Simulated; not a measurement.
LuPd$_{3}$: one input, then a changed one

The geometry is COD entry 1523562, unchecked; take it as a test cell.

First run: DFT, PBE, all-electron PAW with datasets made for the crystal, scalar-relativistic.

Command: `dft run input.yaml --threads 1 --pin off --max-ram 4096MiB --backend cpu --events-out ev --progress --plain --runs-dir out` The run took 52 s on 1 thread of Intel(R) Xeon(R) Platinum 8488C (Sapphire Rapids), with other jobs on the host, peak memory 0.99 GiB.

```yaml
crystal:
  lattice:
    - [4.029, 0.0, 0.0]
    - [0.0, 4.029, 0.0]
    - [0.0, 0.0, 4.029]
  atoms:
    - { symbol: Lu, position: [0.0, 0.0, 0.0] }
    - { symbol: Pd, position: [0.0, 0.5, 0.5] }
    - { symbol: Pd, position: [0.5, 0.0, 0.5] }
    - { symbol: Pd, position: [0.5, 0.5, 0.0] }
kpoints:
  mp_grid: { grid: [10, 10, 10] }
  band_path:
    path:
      - [0.0, 0.0, 0.0]
      - [0.0, 0.5, 0.0]
      - [0.5, 0.5, 0.0]
      - [0.0, 0.0, 0.0]
      - [0.5, 0.5, 0.5]
      - [0.0, 0.5, 0.0]
      - [0.5, 0.5, 0.5]
      - [0.5, 0.5, 0.0]
    npoints: 8
scf:
  occupations: { method: fermi_dirac, width: 0.05 }
hamiltonian:
  xc: pbe
  pseudopotentials: { kind: all_electron, datasets: crystal }
output:
  forces: true
  stress: true
  eigenvalues: true
  efg: { contact_densities: true }
```

Result: converged; pressure 6.59 GPa; 12 SCF iterations.

Spin polarisation is left out, and whether a magnetic state lies lower isn't shown here.

Spin–orbit coupling is left out, though it moves levels of the heavy atoms by tenths of an eV or more.

The input is then changed:

```diff
@@ -23,7 +23,7 @@
     npoints: 8
 scf:
-  occupations: { method: fermi_dirac, width: 0.05 }
+  occupations: { method: cold, width: 0.001 }
 hamiltonian:
-  xc: pbe
+  xc: rpbe
   pseudopotentials: { kind: all_electron, datasets: crystal }
 output:
```

(1) Predict the outcome of the changed run.

## Answers

(1) It converged; pressure 10.82 GPa; 13 SCF iterations.
